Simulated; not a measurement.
Crystal: CaSb2.

```xyz
6
Lattice="4.6967 0.0000 0.0000 0.0000 4.2708 0.0000 -2.0293 0.0000 8.7693" Properties=species:S:1:pos:R:3 pbc="T T T"
Sb    3.6847    3.2031    3.3589
Sb   -1.0172    1.0677    5.4104
Sb   -1.0523    3.2031    8.5985
Sb    3.7197    1.0677    0.1708
Ca    1.3291    3.2031    6.2457
Ca    1.3383    1.0677    2.5237
```

The cell is a database's computed one.

```yaml
Program: an electronic-structure code
Task: relaxation of cell and atoms
Functional: RPBE
Potentials_or_basis: built-in PAW
Cutoff: "420 eV (not typed: the program's choice for these potentials)"
k_mesh: 6 × 6 × 3
Occupations: fermi-dirac, width 0.05 eV
Spin: no spin polarisation
```

At the start: volume 29.32 Å³/atom.

Q: Where does the relaxation end?

A: It ends after 15 steps and the volume is 30.37 Å³/atom (+3.6 %); space group P2_1/m (No. 11, to 0.05 Å).

Step by step:
```csv
step,energy change (eV),largest force (eV/Å),volume (Å³)
1,0.0000,0.3627,175.90
2,-0.0409,0.0889,184.01
3,-0.0487,0.0104,181.70
4,-0.0491,0.0115,181.27
5,-0.0492,0.0079,181.43
6,-0.0495,0.0035,181.16
7,-0.0496,0.0072,181.06
8,-0.0497,0.0139,180.98
9,-0.0500,0.0207,181.05
10,-0.0507,0.0093,181.31
11,-0.0520,0.0341,181.76
12,-0.0535,0.0166,182.16
13,-0.0537,0.0174,182.42
14,-0.0539,0.0042,182.22
15,-0.0547,0.0042,182.22
```

Final structure:
```cif
data_structure
_symmetry_space_group_name_H-M 'P 1'
_symmetry_Int_Tables_number 1
_cell_length_a 4.8183
_cell_length_b 4.2849
_cell_length_c 9.1939
_cell_angle_alpha 90.000
_cell_angle_beta 106.271
_cell_angle_gamma 90.000
_cell_volume 182.22
loop_
_atom_site_label
_atom_site_type_symbol
_atom_site_fract_x
_atom_site_fract_y
_atom_site_fract_z
_atom_site_occupancy
Sb1 Sb 0.97745 0.75000 0.38276 1
Sb2 Sb 0.02255 0.25000 0.61724 1
Sb3 Sb 0.20314 0.75000 0.98093 1
Sb4 Sb 0.79686 0.25000 0.01907 1
Ca1 Ca 0.56714 0.75000 0.71158 1
Ca2 Ca 0.43286 0.25000 0.28842 1
```

Caveat: the plane-wave basis is chosen anew once the cell has moved, so the energies of steps on either side of that aren't comparable; the PAW data sets come from PBE, with cores solved anew for the run's functional, which leaves a small shift of forces and pressure.

The RPBE cell relaxation behind this (6 atoms in its input) took 2.1 min of wall time on 2 threads of AMD EPYC 7R43 (Zen 3), with a peak memory of 0.66 GiB. The command was `dft run input.yaml --threads 2 --pin off --max-ram 5632MiB --backend cpu --events-out ev --progress --plain --runs-dir out`. The host was shared, so the time is rough. The program was a development build.
